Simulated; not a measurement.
**HfGeS squeezed and stretched**

A database entry relaxed whole under r2SCAN (P4/nmm):

```
CELL_PARAMETERS angstrom
3.61999 0.00000 0.00000
0.00000 3.61999 0.00000
0.00000 0.00000 7.95190
ATOMIC_POSITIONS crystal
Hf 0.00000 0.50000 0.27371
Hf 0.50000 0.00000 0.72629
Ge 0.00000 0.00000 0.00000
Ge 0.50000 0.50000 0.00000
S 0.00000 0.50000 0.61986
S 0.50000 0.00000 0.38014
```

The cell was scaled uniformly, its shape held, and the atoms relaxed at each volume with plane-wave PAW DFT (r2SCAN, 500 eV, 9×9×5 Γ-centred mesh, fermi-dirac occupations of width 0.100 eV; no spin, no spin-orbit coupling). One row is withheld.

```csv
volume (Å³/atom),energy over the lowest (meV/atom),pressure (GPa)
16.325,28.9,9.43
16.673,?,?
17.020,2.9,2.81
17.367,0.0,-0.01
17.715,2.9,-2.54
18.062,10.9,-4.81
18.409,23.6,-6.85
```

Fit the pressures of the other rows to the third-order Birch-Murnaghan form.

With f = [(V₀/V)^(2/3) − 1]/2 and P = 3B₀f(1 + 2f)^(5/2)[1 + 3(B₀′ − 4)f/2], least squares gives V₀ = 17.37 Å³ an atom, B₀ = 133 GPa and B₀′ = 4.4; the rows miss the fit by less than 0.01 GPa. The slope of the energies differs from these pressures by less than 0.05 GPa.

What does the withheld row hold?

The fit gives 5.94 GPa at 16.673 Å³; the run gave 5.94 GPa and 12.3 meV an atom.

Caveats: the shape of the cell was held, so B₀ is an upper bound where the axes differ in stiffness; 0 K, fixed nuclei; the symmetry was kept, and this need not be the phase that is stable at 0 K; one mesh for all volumes; pressure is positive in compression.

Time and hardware: 8 timed runs behind this (inputs of 6 atoms) took 68 s to 2.4 min of wall time each (median 97 s), on 2 threads of Arm Neoverse V1. Launch command: `dft run input.yaml --threads 2 --pin off --max-ram 5632MiB --backend cpu --events-out ev --progress --plain --runs-dir out`. The hosts were shared with other jobs. The program was a development build.
